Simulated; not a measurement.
A run of the program is set up as follows.

File input.yaml:

```yaml
crystal:
  lattice:
    - [0.0, 2.861, 2.861]
    - [2.861, 0.0, 2.861]
    - [2.861, 2.861, 0.0]
  atoms:
    - { symbol: Mn, position: [0.75, 0.75, 0.75], spin: 4.0 }
    - { symbol: Mn, position: [0.25, 0.25, 0.25], spin: 4.0 }
    - { symbol: Mn, position: [0.5, 0.5, 0.5], spin: 4.0 }
    - { symbol: Si, position: [0.0, 0.0, 0.0] }
hamiltonian:
  xc: pbe
  pseudopotentials: { kind: paw }
magnetization:
  spin_polarized: true
kpoints:
  mp_grid: { grid: [8, 8, 8] }
scf:
  occupations: { method: gaussian, width: 0.018 }
output:
  forces: true
  stress: true
  eigenvalues: true
  write_density: true
  write_potential: true
  elf: true
  volumetric_format: npy
```

Potentials or basis: built-in PAW.

Command:

```sh
$ dft run input.yaml --threads 2 --pin off --max-ram 5632MiB --backend cpu --events-out ev --progress --plain --runs-dir out
```

Task: Predict the absolute moment.

Result: 4.60 μB per cell.

Task: Predict the net moment.

Result: 1.01 μB per cell.

Caveat: the starting moments weren't kept.

Time and hardware: the PBE single point behind this (4 atoms in its input) took 9.6 s (wall time) on 2 threads of AMD EPYC 9R45 (Zen 5), with a peak memory of 0.62 GiB. The host was shared, and the program was a development build.
